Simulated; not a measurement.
Level of theory: DFT PBE, scalar-relativistic, plane waves, PAW. All cells share a 420 eV cutoff and Γ-centred k meshes spaced at most about 0.3 Å⁻¹ (about 0.25 or finer for metals, 2π included). Cells run with spin keep no moment; the others have no spin polarisation.

These are static total energies at zero pressure.

**Question.** Order these relaxed structures of TaMn2 by energy, lowest first, with the energy over the lowest of them.
A. Space group F-43m (No. 216), cubic, a = 5.666 Å. Around Ta lie 4 Mn at 2.45 Å and 6 Mn at 2.83 Å; around Mn on its first site lie 4 Mn at 2.45 Å and 4 Ta at 2.45 Å; Mn on its second site is surrounded by 4 Mn at 2.45 Å and 6 Ta at 2.83 Å.
B. Space group P6_3/mmc (No. 194), hexagonal, a = 4.800 Å, c = 7.879 Å. Ta is surrounded by 12 Mn at 2.80–2.82 Å and 4 Ta at 2.94–2.95 Å; Mn on a site of symmetry -3m is surrounded by 6 Mn at 2.43 Å and 6 Ta at 2.81 Å; around Mn on a site of symmetry mm2 lie 6 Mn at 2.32–2.48 Å and 6 Ta at 2.80–2.82 Å.
C. Space group R-3m (No. 166), trigonal, a = 2.725 Å, c = 19.107 Å. Ta is surrounded by 6 Ta at 2.73 Å and 6 Mn at 2.82 Å; Mn is surrounded by 3 Mn at 2.30 Å, 6 Mn at 2.73 Å and 3 Ta at 2.82 Å.

**Answer.** B (0 meV/atom), C (558 meV/atom), A (799 meV/atom). Forms: B hexagonal Laves (C14) type, P6_3/mmc; C R-3m; A F-43m. Counting all near atoms (those within 1.25 times the shortest distance at each site; a plus sign parts nearer from farther groups; a slash parts the counts of unlike sites): B has Ta 16, Mn 6+6; C has Ta 12, Mn 3+9; A has Ta 4+6, Mn 8/4+6. Origin: A and C, invented; B, reached from a Materials Project cell. Shaken at random and relaxed again, B came back.

These runs have no spin–orbit coupling, which can matter for Ta. A magnetic state wasn't ruled out in cells without spin, among them P6_3/mmc. Cells without such a test can be saddle points. Some structure types and database cells were kept out of the candidates from the start, so a known form may be missing.
